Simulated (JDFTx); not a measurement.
# MgSe (F-43m) in JDFTx: equation of state, part 2 of 2

JDFTx 1.7.0 (patched build). The steps go on from the part before.

## 8. Equation of state, PBEsol, 27.74 Å³/atom (volume scaled by 1.06)

MgSe.in

```
lattice \
    0.0000000000     5.7204971861     5.7204971861 \
    5.7204971861     0.0000000000     5.7204971861 \
    5.7204971861     5.7204971861     0.0000000000
coords-type Lattice
ion Se     0.7500000000     0.7500000000     0.7500000000 1
ion Mg     0.0000000000     0.0000000000     0.0000000000 1

ion-species pseudo/Se.upf
ion-species pseudo/Mg.upf
elec-cutoff 43 344
elec-ex-corr gga-PBEsol
kpoint-folding 8 8 8
elec-smearing Fermi 0.0018374661
elec-n-bands 19
electronic-SCF nIterations 100 energyDiffThreshold 1e-09
electronic-minimize nIterations 30 energyDiffThreshold 1e-7
forces-output-coords Cartesian

dump-name run.$VAR
dump End Ecomponents EigStats BandEigs Kpoints Forces Stress
```

Potentials or basis: PseudoDojo-SR-PBEsol-0.4.1-standard with smoothed tails.

Run with:

```sh
$ jdftx -c 1 -i MgSe.in -o MgSe.out
```

What it wrote:

```text
*************** JDFTx 1.7.0 (patched build) ***************

Input parsed successfully to the following command list (including defaults):
[... the input with its defaults ...]

---------- Setting up symmetries ----------

Found 48 point-group symmetries of the bravais lattice
Found 24 space-group symmetries with basis
Applied RMS atom displacement 0 bohrs to make symmetries exact.

---------- Initializing the Grid ----------
R =
[            0       5.7205       5.7205  ]
[       5.7205            0       5.7205  ]
[       5.7205       5.7205            0  ]
unit cell volume = 374.396
G =
[  -0.549182   0.549182   0.549182  ]
[   0.549182  -0.549182   0.549182  ]
[   0.549182   0.549182  -0.549182  ]
Minimum fftbox size, Smin = [  68  68  68  ]
Chosen fftbox size, S = [  70  70  70  ]

---------- Initializing tighter grid for wavefunction operations ----------
R =
[            0       5.7205       5.7205  ]
[       5.7205            0       5.7205  ]
[       5.7205       5.7205            0  ]
unit cell volume = 374.396
G =
[  -0.549182   0.549182   0.549182  ]
[   0.549182  -0.549182   0.549182  ]
[   0.549182   0.549182  -0.549182  ]
Minimum fftbox size, Smin = [  48  48  48  ]
Chosen fftbox size, S = [  48  48  48  ]

---------- Exchange Correlation functional ----------
Initalized PBEsol GGA exchange.
Initalized PBEsol GGA correlation.

---------- Setting up pseudopotentials ----------
Width of ionic core gaussian charges (only for fluid interactions / plotting) set to 0

Reading pseudopotential file 'pseudo/Se.upf':
  'Se' pseudopotential, 'PBESOL' functional
  Generated using ONCVPSP code by D. R. Hamann
  16 valence electrons, 3 orbitals, 6 projectors, 1001 radial grid points, with lMax = 2
    3D    l: 2   occupation: 10.0   eigenvalue: -1.952113
    4S    l: 0   occupation:  2.0   eigenvalue: -0.635470
    4P    l: 1   occupation:  4.0   eigenvalue: -0.239251
  Core radius for overlap checks: 1.83 bohrs.

Reading pseudopotential file 'pseudo/Mg.upf':
  'Mg' pseudopotential, 'PBESOL' functional
  Generated using ONCVPSP code by D. R. Hamann
  10 valence electrons, 3 orbitals, 4 projectors, 1001 radial grid points, with lMax = 1
    2S    l: 0   occupation:  2.0   eigenvalue: -2.925002
    2P    l: 1   occupation:  6.0   eigenvalue: -1.710720
    3S    l: 0   occupation:  2.0   eigenvalue: -0.171965
  Core radius for overlap checks: 1.50 bohrs.

Initialized 2 species with 2 total atoms.

Folded 1 k-points by 8x8x8 to 512 k-points.

---------- Setting up k-points, bands, fillings ----------
Adding inversion symmetry to k-mesh for non-inversion-symmetric unit cell.
Reduced to 29 k-points under symmetry.
Computing the number of bands and number of electrons
Calculating initial fillings.
nElectrons:  26.000000   nBands: 19   nStates: 29

----- Setting up reduced wavefunction bases (one per k-point) -----
average nbasis = 5042.482 , ideal nbasis = 5042.292

---------- Setting up ewald sum ----------
Optimum gaussian width for ewald sums = 2.598151 bohr.
Real space sum over 1331 unit cells with max indices [  5  5  5  ]
Reciprocal space sum over 2197 terms with max indices [  6  6  6  ]

---------- Allocating electronic variables ----------
Initializing wave functions:  linear combination of atomic orbitals
Note: number of bands (19) exceeds available atomic orbitals (14)
Se pseudo-atom occupations:   s ( 2 )  p ( 4 )  d ( 10 )
Mg pseudo-atom occupations:   s ( 2 2 )  p ( 6 )
	FillingsUpdate:  mu: +0.237859955  nElectrons: 26.000000
LCAOMinimize: Iter:   0  F: -170.7020982035466545  |grad|_K:  2.558e-03  alpha:  1.000e+00
	FillingsUpdate:  mu: +0.210986774  nElectrons: 26.000000
LCAOMinimize: Iter:   1  F: -170.7253607338471966  |grad|_K:  4.200e-05  alpha:  6.397e-01  linmin: -2.401e-02  cgtest:  6.155e-02
LCAOMinimize: Encountered beta<0, resetting CG.
	FillingsUpdate:  mu: +0.210994916  nElectrons: 26.000000
LCAOMinimize: Iter:   2  F: -170.7253694975328528  |grad|_K:  2.218e-06  alpha:  9.487e-01  linmin: -1.440e-03  cgtest:  2.006e-02
	FillingsUpdate:  mu: +0.211013794  nElectrons: 26.000000
LCAOMinimize: Iter:   3  F: -170.7253695160037807  |grad|_K:  4.436e-07  alpha:  7.168e-01  linmin: -9.519e-06  cgtest: -3.211e-03
	FillingsUpdate:  mu: +0.211010675  nElectrons: 26.000000
LCAOMinimize: Iter:   4  F: -170.7253695168933518  |grad|_K:  1.468e-08  alpha:  8.638e-01  linmin:  3.334e-03  cgtest: -2.588e-02
LCAOMinimize: Converged (|Delta F|<1.000000e-06 for 2 iters).

-------- Electronic minimization -----------
Will mix electronic density at each iteration.
	FillingsUpdate:  mu: +0.211010675  nElectrons: 26.000000
	FillingsUpdate:  mu: +0.199288258  nElectrons: 26.000000
SCF: Cycle:  0   F: -170.774513244703257   dF: -4.914e-02   |Residual|: 1.019e-01   |deigs|: 1.196e-01
	FillingsUpdate:  mu: +0.187834611  nElectrons: 26.000000
SCF: Cycle:  1   F: -170.790954620616162   dF: -1.644e-02   |Residual|: 3.555e-02   |deigs|: 3.415e-02
	FillingsUpdate:  mu: +0.183043925  nElectrons: 26.000000
SCF: Cycle:  2   F: -170.792959479544209   dF: -2.005e-03   |Residual|: 8.515e-03   |deigs|: 1.581e-02
	FillingsUpdate:  mu: +0.184087903  nElectrons: 26.000000
SCF: Cycle:  3   F: -170.792981012176426   dF: -2.153e-05   |Residual|: 1.623e-03   |deigs|: 2.947e-03
	FillingsUpdate:  mu: +0.184045811  nElectrons: 26.000000
SCF: Cycle:  4   F: -170.792983687394610   dF: -2.675e-06   |Residual|: 9.126e-04   |deigs|: 5.959e-04
	FillingsUpdate:  mu: +0.184223653  nElectrons: 26.000000
SCF: Cycle:  5   F: -170.792984069105898   dF: -3.817e-07   |Residual|: 2.153e-04   |deigs|: 4.114e-04
	FillingsUpdate:  mu: +0.184228578  nElectrons: 26.000000
SCF: Cycle:  6   F: -170.792984105294067   dF: -3.619e-08   |Residual|: 1.143e-04   |deigs|: 2.618e-05
	FillingsUpdate:  mu: +0.184250114  nElectrons: 26.000000
SCF: Cycle:  7   F: -170.792984122305597   dF: -1.701e-08   |Residual|: 3.295e-05   |deigs|: 3.848e-05
	FillingsUpdate:  mu: +0.184249483  nElectrons: 26.000000
SCF: Cycle:  8   F: -170.792984125612946   dF: -3.307e-09   |Residual|: 1.270e-05   |deigs|: 1.647e-05
	FillingsUpdate:  mu: +0.184251251  nElectrons: 26.000000
SCF: Cycle:  9   F: -170.792984126723724   dF: -1.111e-09   |Residual|: 3.749e-06   |deigs|: 1.299e-05
	FillingsUpdate:  mu: +0.184251403  nElectrons: 26.000000
SCF: Cycle: 10   F: -170.792984127041080   dF: -3.174e-10   |Residual|: 2.017e-06   |deigs|: 9.899e-06
	FillingsUpdate:  mu: +0.184251520  nElectrons: 26.000000
SCF: Cycle: 11   F: -170.792984127184667   dF: -1.436e-10   |Residual|: 1.056e-06   |deigs|: 8.746e-06
SCF: Converged (|Delta E|<1.000000e-09 for 2 iters).

Setting wave functions to eigenvectors of Hamiltonian

# Stress tensor in Cartesian coordinates [Eh/a0^3]:
[  8.37939e-05            0            0  ]
[            0  8.37939e-05            0  ]
[            0            0  8.37939e-05  ]

# Ionic positions in lattice coordinates:
ion Se   0.750000000000000   0.750000000000000   0.750000000000000 1
ion Mg   0.000000000000000   0.000000000000000   0.000000000000000 1

# Forces in Cartesian coordinates:
force Se   0.000000000000000  -0.000000000000000   0.000000000000000 1
force Mg  -0.000000000000000   0.000000000000000  -0.000000000000000 1

# Energy components:
   Eewald =      -82.5466016040995072
       EH =       64.5404810423889757
     Eloc =     -172.3014332901593093
      Enl =      -70.5984701361275597
      Exc =      -31.7733029379539609
 Exc_core =        9.7100872023741545
       KE =      112.1762555963927355
-------------------------------------
     Etot =     -170.7929841271844964
       TS =        0.0000000000001669
-------------------------------------
        F =     -170.7929841271846669

IonicMinimize: Iter:   0  F: -170.792984127184667  |grad|_K:       -nan
IonicMinimize: None of the convergence criteria satisfied after 0 iterations.

#--- Lowdin population analysis ---
# oxidation-state Se -1.217
# oxidation-state Mg +1.359

Dumping 'run.eigStats' ...
	eMin: -2.587143 at state 0 ( [ +0.000000 +0.000000 +0.000000 ] spin 0 )
	HOMO: +0.140095 at state 0 ( [ +0.000000 +0.000000 +0.000000 ] spin 0 )
	mu  : +0.184252
	LUMO: +0.223688 at state 0 ( [ +0.000000 +0.000000 +0.000000 ] spin 0 )
	eMax: +0.633772 at state 20 ( [ +0.000000 +0.500000 +0.500000 ] spin 0 )
	HOMO-LUMO gap: +0.083593
	Optical gap  : +0.083593 at state 0 ( [ +0.000000 +0.000000 +0.000000 ] spin 0 )
Done!
[note: mu as printed may lie anywhere between the filled and the empty levels]
```

Run time: 54 s. Hardware: 1 thread of Intel Xeon 6975P-C (Granite Rapids), shared host; peak memory 0.2 GiB.

What came out:

- Free energy: -4647.5139 eV
- Pressure: -2.5 GPa
- Band gap on the k mesh: 2.27 eV, direct
- Loewdin charges: Se -1.22; Mg +1.36 e

## 9. Equation of state, PBEsol

Potentials or basis: PseudoDojo-SR-PBEsol-0.4.1-standard with smoothed tails.

No new run: the results of the series are fitted here.

Results:

| Quantity | Value |
| --- | --- |
| Equilibrium volume | 26.17 Å³/atom |
| Bulk modulus | 48 GPa |
| Pressure derivative of the bulk modulus | 4.0 |

Energy against volume, from the lowest point:
```csv
volume (Å³/atom),energy (meV/atom)
24.600,15.54
25.123,6.68
25.646,1.62
26.170,0.00
26.693,1.49
27.216,5.79
27.740,12.63
```
